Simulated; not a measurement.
# YS: pressure against volume

YS, Fm-3m, a = 5.460 Å. The structure is a COD entry; whether it is the stable form wasn't checked. The program: PBEsol, PAW, 420 eV, Γ-centred 14×14×14 mesh on 2 atoms, Gaussian smearing 0.10 eV; no spin polarisation. Symmetry fixes shape and atoms, so the cell is only scaled; pressure is positive in compression.

```
V (Å³/atom) P (GPa)
     17.908        ?
     18.519    11.91
     19.129     7.27
     19.740     3.32
     20.350    -0.04
     20.961    -2.90
     21.571    -5.34
     22.385    -8.03
```

Q: Take V0 = 20.350 Å³/atom, count pressures from its P0 = -0.04 GPa, fit the third-order Birch–Murnaghan form to the other rows, and predict the missing pressure.

A: With the Eulerian strain f = ½[(V0/V)^(2/3) − 1] and y = (P − P0)/[3f(1 + 2f)^(5/2)], the form is the line y = B0 + 1.5 B0 (B0′ − 4) f. Rows (f, y): 0.03244, 104.9; 0.02106, 104.4; 0.01025, 103.9; -0.00976, 102.6; -0.01905, 102.2; -0.03078, 101.4. Means f = 0.0006933, y = 103.23; Σ(Δf)² = 0.003004, ΣΔfΔy = 0.1678; the slope is their ratio. y = 103.2 + 55.85 f GPa, so B0 = 103.2 GPa and B0′ = 4 + 2 × (55.85)/(3 × 103.2) = 4.36. At V = 17.908, f = 0.04448, y = 105.68 and P = 17.41 GPa. The run gave 17.36 GPa, so the fit is 0.05 GPa too high, a small miss on the scale of the series.

Spin polarisation was left out, and a magnetic state may lie lower.

Wall-clock times with 2 atoms in the input, where recorded: PBEsol single point (7 runs), 3 to 4.1 s each on one thread of Arm Neoverse V1; PBEsol cell relaxation, 6.7 s on 2 threads of Arm Neoverse V2. The times give a sense of scale, and aren't a controlled comparison. The hosts were shared with other jobs. The program was a development build.
